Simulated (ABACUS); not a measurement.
AgI:

```
I Ag
1.0
     0.00000    3.08450    3.08450
     3.08450    0.00000    3.08450
     3.08450    3.08450    0.00000
I Ag
1 1
Direct
  0.50000 0.50000 0.50000
  0.00000 0.00000 0.00000
```

Measurements of this composition are mostly on another form, of space group No. 229.

```yaml
Program: ABACUS 3.10.1
Task: single point
Functional: PBE
Potentials_or_basis: PseudoDojo NC SR 0.4.1 PBE standard
Cutoff: 1361 eV
Density_cutoff: 5442 eV
Basis: DZP LCAO (the cutoffs set its grid)
k_mesh: 8 × 8 × 8
Occupations: fermi-dirac, width 0.05 eV
Spin: no spin polarisation
```

On this cell: pressure 0.6 GPa; largest force zero by symmetry; band gap on the k mesh 0.74 eV, indirect (least direct gap 2.30 eV).

The same run follows on a disturbed copy (atoms moved at random, drawn with an rms of 0.05 Å):

```
CELL_PARAMETERS angstrom
0.00000 3.08450 3.08450
3.08450 0.00000 3.08450
3.08450 3.08450 0.00000
ATOMIC_POSITIONS crystal
I 0.49025 0.50137 0.50431
Ag 0.01585 0.99614 0.99429
```

Question: What changes?

Answer: The energy moves by +1.8 meV/atom; pressure 0.7 GPa; largest force 0.077 eV/Å; band gap on the k mesh 0.74 eV, indirect (least direct gap 2.28 eV).

Forces on the atoms (eV/Å):
```
I   -0.039  0.040  0.053
Ag   0.039 -0.040 -0.053
```

Caveats: the atomic orbitals were generated for these runs and aren't a published set; spin-orbit coupling is left out, which moves the levels of the heavy elements; the basis of atomic orbitals isn't converged, which shifts pressures, moduli and gaps.

A k mesh can miss the band edges.

Time and hardware: of two timed runs behind this (PBE single point; inputs of 2 atoms), the shorter took 4.8 s of wall time and the longer 9.1 s, on 4 MPI ranks of Intel Xeon at 2.6 GHz (Ice Lake). Launch command: `OMP_NUM_THREADS=1 mpirun -np 4 abacus > log`. The hosts were shared with other jobs.
